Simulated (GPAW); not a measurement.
# HoRh (Pm-3m) in GPAW: convergence with k mesh

Aim: find how far k mesh must go before the results for HoRh settle, at r2SCAN. This setting moves, with any that are tied to it; all else stays.

Program: GPAW 26.7.0. These are calculated values, not measurements. Logs are shortened: lines on timing, memory, paths and dates and some standing lists are left out, and cuts for length are marked. The log counts tension as positive stress, the text compression.

**1. Starting point**

The structure is cubic, space group Pm-3m (No. 221). The conventional cell has a = 3.388 Å, b = 3.388 Å, c = 3.388 Å, α = 90.00°, β = 90.00°, γ = 90.00°. Ho (site symmetry m-3m) has 8 Rh at 2.93 Å as nearest neighbours. Rh (site symmetry m-3m) has 8 Ho at 2.93 Å as nearest neighbours.

**2. With k mesh 2 × 2 × 2**

run.py

```python
from ase.dft.bandgap import bandgap
from ase.io import read, write
from ase.units import GPa
from gpaw import GPAW, PW

atoms = read('POSCAR')
atoms.set_initial_magnetic_moments([4.0, 0.6])

calc = GPAW(mode=PW(800),
            xc='MGGA_X_R2SCAN+MGGA_C_R2SCAN',
            kpts={'size': (2, 2, 2), 'gamma': True},
            occupations={'name': 'fermi-dirac', 'width': 0.05},
            nbands=34,
            convergence={'density': 1e-05, 'energy': 1e-05},
            maxiter=100,
            txt='gpaw.txt')
atoms.calc = calc
energy = atoms.get_potential_energy()
forces = atoms.get_forces()
stress = atoms.get_stress()
calc.write('gs.gpw')
write('result.traj', atoms)
print(f'Energy: {energy:.6f} eV')
print('Forces (eV/A):')
print(forces.round(4))
print('Stress (GPa):', (stress / GPa).round(3))
print('Moments:', calc.get_magnetic_moments().round(3))
print('Fermi level:', round(calc.get_fermi_level(), 4), 'eV')
print(f'Gap: {bandgap(calc)[0]:.4f} eV, direct: {bandgap(calc, direct=True)[0]:.4f} eV')
```

POSCAR

```
HoRh
1.0
    3.3880000000      0.0000000000      0.0000000000
    0.0000000000      3.3880000000      0.0000000000
    0.0000000000      0.0000000000      3.3880000000
Ho Rh
1 1
Direct
    0.0000000000      0.0000000000      0.0000000000
    0.5000000000      0.5000000000      0.5000000000
```

Potentials or basis: GPAW PAW data sets (gpaw-data 1.2.1), pw.

On the command line:

```
$ OMP_NUM_THREADS=1 python run.py
```

Run time: 76 s. Hardware: 1 thread of Arm Neoverse V1, shared host; peak memory 1 GiB.

Results:

```yaml
Free_energy: -35.9224 eV
Pressure: -0.2 GPa
Band_gap_on_the_k_mesh: none (metal or under the smearing width)
Net_moment: 3.75 μB per cell
Site_moments: Ho +3.72; Rh +0.06 μB
```

**3. With k mesh 3 × 3 × 3**

Edit run.py of step 2 so:

```diff
@@ -10,3 +10,3 @@
             xc='MGGA_X_R2SCAN+MGGA_C_R2SCAN',
-            kpts={'size': (2, 2, 2), 'gamma': True},
+            kpts={'size': (3, 3, 3), 'gamma': True},
             occupations={'name': 'fermi-dirac', 'width': 0.05},
```

POSCAR is that of step 2.

Potentials or basis: GPAW PAW data sets (gpaw-data 1.2.1), pw.

On the command line:

```
$ OMP_NUM_THREADS=1 python run.py
```

It took 78 s on 1 thread of Arm Neoverse V1, shared host; peak memory 1 GiB.

What came out:

```
Free energy            : -37.1685 eV
Pressure               : -0.5 GPa
Band gap on the k mesh : none (metal or under the smearing width)
Net moment             : 4.00 μB per cell
Site moments           : Ho +3.78; Rh +0.18 μB
```

**4. With k mesh 4 × 4 × 4**

Edit run.py of step 3 so:

```diff
@@ -10,3 +10,3 @@
             xc='MGGA_X_R2SCAN+MGGA_C_R2SCAN',
-            kpts={'size': (3, 3, 3), 'gamma': True},
+            kpts={'size': (4, 4, 4), 'gamma': True},
             occupations={'name': 'fermi-dirac', 'width': 0.05},
```

POSCAR is that of step 3.

On the command line:

```
$ OMP_NUM_THREADS=1 python run.py
```

Run time: 3.1 min. Hardware: 1 thread of Arm Neoverse V1, shared host; peak memory 1.1 GiB.

The run converged. Its results:

* Free energy: -36.5318 eV
* Pressure: 1.4 GPa
* Band gap on the k mesh: none (metal or under the smearing width)
* Net moment: 3.81 μB per cell
* Site moments: Ho +3.74; Rh -0.06 μB

**5. With k mesh 5 × 5 × 5**

Edit run.py of step 4 so:

```diff
@@ -10,3 +10,3 @@
             xc='MGGA_X_R2SCAN+MGGA_C_R2SCAN',
-            kpts={'size': (4, 4, 4), 'gamma': True},
+            kpts={'size': (5, 5, 5), 'gamma': True},
             occupations={'name': 'fermi-dirac', 'width': 0.05},
```

POSCAR is that of step 4.

On the command line:

```
$ OMP_NUM_THREADS=1 python run.py
```

Run time: 2.9 min. Hardware: 1 thread of Arm Neoverse V1, shared host; peak memory 1.1 GiB.

The run converged. Its results:

- Free energy: -36.8678 eV
- Pressure: 0.4 GPa
- Band gap on the k mesh: none (metal or under the smearing width)
- Net moment: 3.94 μB per cell
- Site moments: Ho +3.76; Rh +0.15 μB

**6. With k mesh 6 × 6 × 6**

Edit run.py of step 5 so:

```diff
@@ -10,3 +10,3 @@
             xc='MGGA_X_R2SCAN+MGGA_C_R2SCAN',
-            kpts={'size': (5, 5, 5), 'gamma': True},
+            kpts={'size': (6, 6, 6), 'gamma': True},
             occupations={'name': 'fermi-dirac', 'width': 0.05},
```

POSCAR is that of step 5.

Potentials or basis: GPAW PAW data sets (gpaw-data 1.2.1), pw.

On the command line:

```
$ OMP_NUM_THREADS=1 python run.py
```

Run time: 5.5 min. Hardware: 1 thread of Arm Neoverse V1, shared host; peak memory 1.1 GiB.

The run converged. Its results:

- Free energy: -36.7440 eV
- Pressure: 0.3 GPa
- Band gap on the k mesh: none (metal or under the smearing width)
- Net moment: 3.75 μB per cell
- Site moments: Ho +3.73; Rh -0.01 μB

**7. With k mesh 7 × 7 × 7**

Edit run.py of step 6 so:

```diff
@@ -10,3 +10,3 @@
             xc='MGGA_X_R2SCAN+MGGA_C_R2SCAN',
-            kpts={'size': (6, 6, 6), 'gamma': True},
+            kpts={'size': (7, 7, 7), 'gamma': True},
             occupations={'name': 'fermi-dirac', 'width': 0.05},
```

POSCAR is that of step 6.

On the command line:

```
$ OMP_NUM_THREADS=1 python run.py
```

Run time: 5.2 min. Hardware: 1 thread of Arm Neoverse V1, shared host; peak memory 1.1 GiB.

The run converged. Its results:

```yaml
Free_energy: -36.8134 eV
Pressure: 0.6 GPa
Band_gap_on_the_k_mesh: none (metal or under the smearing width)
Net_moment: 3.84 μB per cell
Site_moments: Ho +3.73; Rh +0.08 μB
```

**8. With k mesh 9 × 9 × 9**

Edit run.py of step 7 so:

```diff
@@ -10,3 +10,3 @@
             xc='MGGA_X_R2SCAN+MGGA_C_R2SCAN',
-            kpts={'size': (7, 7, 7), 'gamma': True},
+            kpts={'size': (9, 9, 9), 'gamma': True},
             occupations={'name': 'fermi-dirac', 'width': 0.05},
```

POSCAR is that of step 7.

Potentials or basis: GPAW PAW data sets (gpaw-data 1.2.1), pw.

On the command line:

```
$ OMP_NUM_THREADS=1 python run.py
```

gpaw.txt:

```text
__  _  _
 | _ |_)|_||  |
 |__||  | ||/\| - 26.7.0

Input parameters:
  mode=PW(ecut=800.0),
  convergence={'density': 1e-05, 'energy': 1e-05},
  kpts=MonkhorstPack(size=(9, 9, 9), gamma=True),
  maxiter=100,
  nbands=34,
  occupations=Occupations(name='fermi-dirac', width=0.05),
  xc=XC(name='MGGA_X_R2SCAN+MGGA_C_R2SCAN')

Diagonalizing LCAO Hamiltonian
Converting LCAO to pw mode
   .-------.
  /|       |
 * |       |
 | |  Rh   |
 | .-------.
 |/       /
 Ho------*

Atoms  # Å, Bohr magnetons
|   | symbol |        x |        y |        z |    initial magnetic moments |
|---|--------|----------|----------|----------|-----------------------------|
| 0 |     Ho | 0.000000 | 0.000000 | 0.000000 | ( 0.0000,  0.0000,  4.0000) |
| 1 |     Rh | 1.694000 | 1.694000 | 1.694000 | ( 0.0000,  0.0000,  0.6000) |

Unit cell  # Å
| periodic |        x |        y |        z |  lengths |    angles |
|----------|----------|----------|----------|----------|-----------|
|      yes | 3.388000 | 0.000000 | 0.000000 | 3.388000 | 90.000000 |
|      yes | 0.000000 | 3.388000 | 0.000000 | 3.388000 | 90.000000 |
|      yes | 0.000000 | 0.000000 | 3.388000 | 3.388000 | 90.000000 |

Number of symmetries: 48
Symmetry operations  # r_c * U_cc + t_c -> r_c
|    | kind |            matrix            |
|----|------|------------------------------|
|  0 |  E   |  1, 0, 0,  0, 1, 0,  0, 0, 1 |
|  1 |  σ   |  1, 0, 0,  0, 1, 0,  0, 0,-1 |
|  2 |  σ   |  1, 0, 0,  0, 0, 1,  0, 1, 0 |
|  3 |  C4  |  1, 0, 0,  0, 0, 1,  0,-1, 0 |
|  4 |  C4  |  1, 0, 0,  0, 0,-1,  0, 1, 0 |
|  5 |  σ   |  1, 0, 0,  0, 0,-1,  0,-1, 0 |
|  6 |  σ   |  1, 0, 0,  0,-1, 0,  0, 0, 1 |
|  7 |  C2  |  1, 0, 0,  0,-1, 0,  0, 0,-1 |
[... 190 lines left out ...]
|iter:  13| |  -36.756787 | -5.05 | -2.94 |  +3.8771|
|iter:  14| |  -36.758227 | -4.53 | -3.14 |  +3.8815|
|iter:  15| |  -36.758269 | -5.66 | -3.36 |  +3.8840|
|iter:  16| |  -36.758183c| -5.77 | -3.45 |  +3.8846|
|iter:  17| |  -36.758198c| -6.52 | -3.92 |  +3.8859|
|iter:  18| |  -36.758137c| -6.74 | -4.14 |  +3.8859|
|iter:  19| |  -36.758145c| -8.36c| -4.54 |  +3.8860|
|iter:  20| |  -36.758144c| -7.84c| -5.15c|  +3.8860|

Converged in 20 steps
Energy contributions relative to reference atoms: (reference = -473441.606512)

Energy contributions:
  Kinetic:         -67.872290
  Coulomb:          61.716235
  Zero:              0.733233
  External:          0.000000
  Xc:              -31.295765
  Entropy:          -0.079114
  Spinorbit:         0.000000
  ----------------------------
  Free energy:     -36.797701
  Extrapolated:    -36.758144

dipole moment: (-17.381975, -17.381975, -17.381975)  # |e|*Ang

Total magnetic moment: (0.000000, 0.000000, 3.886000)

Local magnetic moments
|        x |        y |        z |
|----------|----------|----------|
| 0.000000 | 0.000000 | 3.738753 |  # Ho   0
| 0.000000 | 0.000000 | 0.114924 |  # Rh   1

Fermi level: 10.648
Eigenvalues  # (at kpt = [0.000, 0.000, 0.000])
| band index |      eig [eV] | occ [0-1] |      eig [eV] | occ [0-1] |
|------------|---------------|-----------|---------------|-----------|
|          0 |       -39.293 |     1.000 |       -37.276 |     1.000 |
|        ... |               |           |               |           |
|         12 |         6.661 |     1.000 |         9.049 |     1.000 |
|         13 |         6.661 |     1.000 |        10.431 |     0.987 |
|         14 |         7.280 |     1.000 |        10.431 |     0.987 |
|         15 |         7.280 |     1.000 |        10.431 |     0.987 |
|         16 |         7.280 |     1.000 |        10.646 |     0.513 |
|         17 |         8.940 |     1.000 |        10.646 |     0.513 |
|         18 |         8.940 |     1.000 |        10.646 |     0.513 |
|         19 |         8.940 |     1.000 |        11.304 |     0.000 |
|         20 |        13.689 |     0.000 |        13.872 |     0.000 |
|         21 |        13.689 |     0.000 |        13.872 |     0.000 |
|         22 |        17.833 |     0.000 |        18.592 |     0.000 |
|         23 |        17.833 |     0.000 |        18.592 |     0.000 |
|         24 |        17.833 |     0.000 |        18.592 |     0.000 |
|         25 |        19.708 |     0.000 |        20.050 |     0.000 |
|         26 |        19.708 |     0.000 |        20.050 |     0.000 |
|        ... |               |           |               |           |
|         33 |        29.414 |     0.000 |        29.520 |     0.000 |

No gap
No difference between direct/indirect transitions

Forces  # eV/Ang
|        x |        y |        z |
|----------|----------|----------|
| -0.00000 | -0.00000 | -0.00000 |  # Ho   0
|  0.00000 |  0.00000 |  0.00000 |  # Rh   1

Stress tensor  # eV/Ang^3
|         x |         y |         z |
|-----------|-----------|-----------|
| -0.003675 | -0.000000 |  0.000000 |
| -0.000000 | -0.003675 |  0.000000 |
|  0.000000 |  0.000000 | -0.003675 |

# Writing to gs.gpw (mode='')
```

Run time: 9.5 min. Hardware: 1 thread of Arm Neoverse V1, shared host; peak memory 1.1 GiB.

Results:

* Free energy: -36.7977 eV
* Pressure: 0.6 GPa
* Band gap on the k mesh: none (metal or under the smearing width)
* Net moment: 3.89 μB per cell
* Site moments: Ho +3.74; Rh +0.11 μB

**9. The series at a glance**

```tsv
k mesh	energy less the tightest run, at zero smearing (meV/atom)	pressure (GPa)	largest site moment (μB)	SCF cycles	CPU time (s)	peak memory (GiB)
2 × 2 × 2	440.00	-0.16	3.72	18	76	1
3 × 3 × 3	-185.68	-0.48	3.78	19	78	1
4 × 4 × 4	133.43	1.44	3.74	21	180	1.1
5 × 5 × 5	-35.37	0.36	3.76	20	180	1.1
6 × 6 × 6	27.66	0.26	3.73	20	330	1.1
7 × 7 × 7	-7.86	0.59	3.73	19	310	1.1
9 × 9 × 9	0.00	0.59	3.74	20	570	1.1
```

Against the tightest run, the pressure stays within 0.1 GPa from 7 × 7 × 7 on; the largest site moment stays within 0.02 μB from 4 × 4 × 4 on. Not settled before the last step: the energy (to 1 meV/atom). Meshes of other sizes hit other points, so gaps and Fermi surfaces needn't settle smoothly. The tightest run that finished is the yardstick and may itself not be fully converged.

Caveats: one-centre terms of the f shell are cut off; the magnetic or orbital state may not be the lowest; the PAW data sets were made with another functional, which shifts forces and pressure a little; spin-orbit coupling is left out, which moves the levels of the heavy elements; without U or exact exchange the f levels are misplaced, which can close gaps and shift moments and volumes.
